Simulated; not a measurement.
## TaRu: the effect of functional

TaRu:

```
Ta Ru
1.0
     1.68656   -2.38754    0.00000
     1.68656    2.38754    0.00000
     0.00000    0.00000    4.24406
Ta Ru
1 1
Direct
  0.50000 0.50000 0.50000
  0.00000 0.00000 0.00000
```

The cell comes from a database or a generator and needn't be the stable form of this composition.

The cell isn't the ideal one: volume scaled by 1.06.

Alike in all runs:

| Quantity | Value |
| --- | --- |
| Program | unnamed code |
| Task | single point |
| Potentials or basis | built-in PAW |
| k mesh | 10 × 10 × 7 |
| Occupations | fermi-dirac, width 0.05 eV |
| Spin | no spin polarisation |

One run gave: pressure -24.9 GPa. Which functional did it use?
A. LDA
B. PBEsol
C. r2SCAN

A.

| functional | cutoff | pressure (GPa) |
| --- | --- | --- |
| LDA | 420 eV (not typed: the program's choice for these potentials) | -24.9 |
| PBEsol | 420 eV (not typed: the program's choice for these potentials) | -20.2 |
| r2SCAN | 500 eV (not typed: the program's choice for these potentials) | -17.2 |

Caveats: the PAW data sets come from PBE, with cores solved anew for the run's functional, which leaves a small shift of forces and pressure.

Wall-clock times with 2 atoms in the input: LDA single point, 11 s; PBEsol single point, 14 s; r2SCAN single point, 21 s. They ran on 2 threads of Intel Xeon at 2.5 GHz (Skylake/Cascade Lake). This isn't a like-for-like benchmark. The hosts were shared with other jobs. The program was a development build.
